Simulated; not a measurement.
## LuPd3, space group Pm-3m: an SCF with some post-processing, step by step

With the program through its Python package.

Interactive session:
```pycon
>>> from pathlib import Path
>>> import dft as az
>>> from ase import Atoms
>>> from ase.io import write
>>> import numpy as np
>>> import pandas as pd
>>> from pymatgen.core import Structure
>>> from scipy.ndimage import map_coordinates
>>> atoms = Atoms(
...     ["Lu", "Pd", "Pd", "Pd"],
...     scaled_positions=[
...         (0.0, 0.0, 0.0),
...         (0.0, 0.5, 0.5),
...         (0.5, 0.0, 0.5),
...         (0.5, 0.5, 0.0),
...     ],
...     cell=[
...         (4.029, 0.0, 0.0),
...         (0.0, 4.029, 0.0),
...         (0.0, 0.0, 4.029),
...     ],
...     pbc=True,
... )
>>> lupd3 = az.Crystal.from_ase(atoms)
>>> setup = (
...     lupd3.calculation()
...     .functional("pbesol")
...     .basis(470)
...     .kpoints(6)
...     .occupations("methfessel_paxton", width=0.1)
...     .density()
...     .potential()
...     .electron_localization_function()
...     .output_files(volumetric_format="npy")
...     .bader_charges()
...     .density_of_states(energy_step=0.05, method="smearing", broadening_width=0.1)
... )
>>> def show(event):
...     row = event["data"]
...     if event["event"] == "scf_iter" and row.get("harris_foulkes_ev") is not None:
...         print(f"  iteration {row['iter']:3d}  Harris-Foulkes {row['harris_foulkes_ev']:.5f} eV  residual {row['dr2_ev']:.2e}")
...
>>> outcome = setup.session().plan().execute(on_event=show)
  iteration   1  Harris-Foulkes -35334.97696 eV  residual 1.05e-01
  iteration   2  Harris-Foulkes -35334.95561 eV  residual 2.20e-02
  iteration   3  Harris-Foulkes -35334.95368 eV  residual 1.16e-03
  iteration   4  Harris-Foulkes -35334.95240 eV  residual 8.22e-04
  iteration   5  Harris-Foulkes -35334.95215 eV  residual 1.15e-04
  iteration   6  Harris-Foulkes -35334.95212 eV  residual 5.47e-06
  iteration   7  Harris-Foulkes -35334.95211 eV  residual 5.10e-07
  iteration   8  Harris-Foulkes -35334.95211 eV  residual 3.72e-08
>>> data = outcome.report
>>> outcome.lattice.cell_ang
array([[4.029, 0.   , 0.   ],
       [0.   , 4.029, 0.   ],
       [0.   , 0.   , 4.029]])
>>> data["kweights"]
[0.004629629629629629, 0.027777777777777776, 0.027777777777777776, 0.013888888888888888, 0.05555555555555555, 0.1111111111111111, 0.05555555555555555, 0.05555555555555555, 0.05555555555555555, 0.013888888888888888, 0.037037037037037035, 0.1111111111111111, 0.05555555555555555, 0.1111111111111111, 0.1111111111111111, 0.027777777777777776, 0.037037037037037035, 0.05555555555555555, 0.027777777777777776, 0.004629629629629629]
>>> data["kpoints_frac"][:4]
[[0.0, 0.0, 0.0], [0.0, 0.0, 0.16666666666666666], [0.0, 0.0, 0.3333333333333333], [0.0, 0.0, -0.5]]
>>> print("%-22s %14.5f eV" % ("F = E - TS", data["free_energy_ev"]))
F = E - TS               -35334.95211 eV
>>> print("%-22s %14.5f eV" % ("E", data["internal_energy_ev"]))
E                        -35334.95237 eV
>>> print("%-22s %14.5f eV" % ("Harris-Foulkes", data["harris_foulkes_ev"]))
Harris-Foulkes           -35334.95211 eV
>>> print("%-22s %14.5f eV" % ("Fermi level", data["fermi_energy_ev"]))
Fermi level                  19.30333 eV
>>> image = Atoms([s.symbol for s in outcome.lattice.sites], positions=[s.position_ang for s in outcome.lattice.sites], cell=outcome.lattice.cell_ang, pbc=True)
>>> write("final.extxyz", image)
>>> folder = Path(outcome.write_results("fields"))
>>> print("densities in e/A^3, potentials in eV, ELF without unit")
densities in e/A^3, potentials in eV, ELF without unit
>>> for name in sorted(p.name for p in folder.glob("*.npy")):
...     field = np.load(folder / name)
...     print(f"{name:16s} {str(field.shape):16s} min {field.min():10.4f}  mean {field.mean():10.4f}  max {field.max():10.4f}")
...
elf.npy          (30, 30, 30)     min     0.0816  mean     0.2787  max     0.8712
rho.npy          (30, 30, 30)     min     0.1095  mean     1.2079  max    47.4856
v_es.npy         (30, 30, 30)     min   -82.0172  mean    10.4743  max    24.3667
v_tot.npy        (30, 30, 30)     min  -114.5556  mean    -2.1849  max    16.1254
>>> basins = outcome.bader_charges()
>>> frame = pd.DataFrame([(a.symbol, a.partial_charge_e, a.basin.volume_ang3) for a in basins.atoms], columns=["atom", "charge (e)", "volume (A^3)"])
>>> frame.round(3)
  atom  charge (e)  volume (A^3)
0   Lu       1.573        12.948
1   Pd      -0.524        17.485
2   Pd      -0.524        17.485
3   Pd      -0.524        17.485
>>> print("sum of charges", round(frame["charge (e)"].sum(), 4), " sum of volumes", round(frame["volume (A^3)"].sum(), 3))
sum of charges 0.0  sum of volumes 65.402
>>> final = Structure(outcome.lattice.cell_ang, [s.symbol for s in outcome.lattice.sites], [s.position_frac for s in outcome.lattice.sites])
>>> rho = outcome.density()
>>> total = sum(channel.density_e_per_ang3 for channel in rho.channels[:2])
>>> grid_cell = np.asarray(rho.fft_grid_basis) @ outcome.lattice.cell_ang
>>> partner = min(final.get_neighbors(final[0], 5.0), key=lambda n: n.nn_distance)
>>> line = np.linspace(final[0].coords, partner.coords, 11)
>>> points = (line @ np.linalg.inv(grid_cell)) * rho.dims
>>> values = map_coordinates(total, points.T, order=3, mode="grid-wrap")
>>> print(f"from {final[0].specie} to {partner.specie}, {partner.nn_distance:.3f} A")
from Lu to Pd, 2.849 A
>>> for t, value in zip(np.linspace(0, partner.nn_distance, 11), values):
...     print(f"{t:7.3f} A  {value:9.4f} e/A^3")
...
  0.000 A    47.4856 e/A^3
  0.285 A    29.0068 e/A^3
  0.570 A     7.8892 e/A^3
  0.855 A     1.3838 e/A^3
  1.140 A     0.3297 e/A^3
  1.424 A     0.2405 e/A^3
  1.709 A     0.4289 e/A^3
  1.994 A     1.4710 e/A^3
  2.279 A     6.5579 e/A^3
  2.564 A    12.4055 e/A^3
  2.849 A    13.9161 e/A^3
>>> dos = outcome.density_of_states()
>>> energy = np.asarray(dos.energies_ev) - dos.fermi_ev
>>> states, count = np.asarray(dos.spin_summed_g_bin_mean_per_ev), np.asarray(dos.spin_summed_integrated)
>>> g_fermi = float(np.interp(0.0, energy, states))
>>> print(f"g(E_F) = {g_fermi:.3f} states/eV per cell")
g(E_F) = 3.414 states/eV per cell
>>> gamma = np.pi ** 2 / 3 * 8.617333e-5 ** 2 * g_fermi * 96485.33e3 / len(outcome.lattice.sites)
>>> print(f"bare Sommerfeld coefficient {gamma:.2f} mJ/(mol of atoms K^2)")
bare Sommerfeld coefficient 2.01 mJ/(mol of atoms K^2)
>>> for low, high in ((-10, -6), (-6, -3), (-3, 0), (0, 3)):
...     print(f"states between {low} and {high} eV: {np.interp(high, energy, count) - np.interp(low, energy, count):.3f}")
...
states between -10 and -6 eV: 0.181
states between -6 and -3 eV: 26.000
states between -3 and 0 eV: 20.823
states between 0 and 3 eV: 4.626
```

It writes `final.extxyz`:
```text
4
Lattice="4.029 0.0 0.0 0.0 4.029 0.0 0.0 0.0 4.029" Properties=species:S:1:pos:R:3 pbc="T T T"
Lu       0.00000000       0.00000000       0.00000000
Pd       0.00000000       2.01450000       2.01450000
Pd       2.01450000       0.00000000       2.01450000
Pd       2.01450000       2.01450000       0.00000000
```

Total energies depend on the potentials; only differences at equal settings carry meaning. A total without «per atom» is that of the cell as typed. The negative TS is no error: cold and Methfessel-Paxton smearing have a generalised entropy. The mesh is modest for a metal, so energies can be off by several to tens of meV an atom and pressures by half a GPa or more; differences at equal mesh fare better. Only differences from the Fermi energy are physical; the zero of the scale is a convention. Bader volumes count only the part of each basin above a small density, so their sum can fall short of the cell. Densities and potentials on the grid are those of the valence electrons, and inside the cores they hang on the potentials used. The structure is a deposited one; some such entries were measured under pressure or heat, so a shift against it needn't be the functional's error alone. The computed bands are complete only to about 8.6 eV above the Fermi level; beyond that the density of states is undercounted. It ran for 14 s on 1 thread of Arm Neoverse V2, with other jobs on the host, peak memory 0.51 GiB.

(Lines on the test bed's own set-up are left out of the output.)
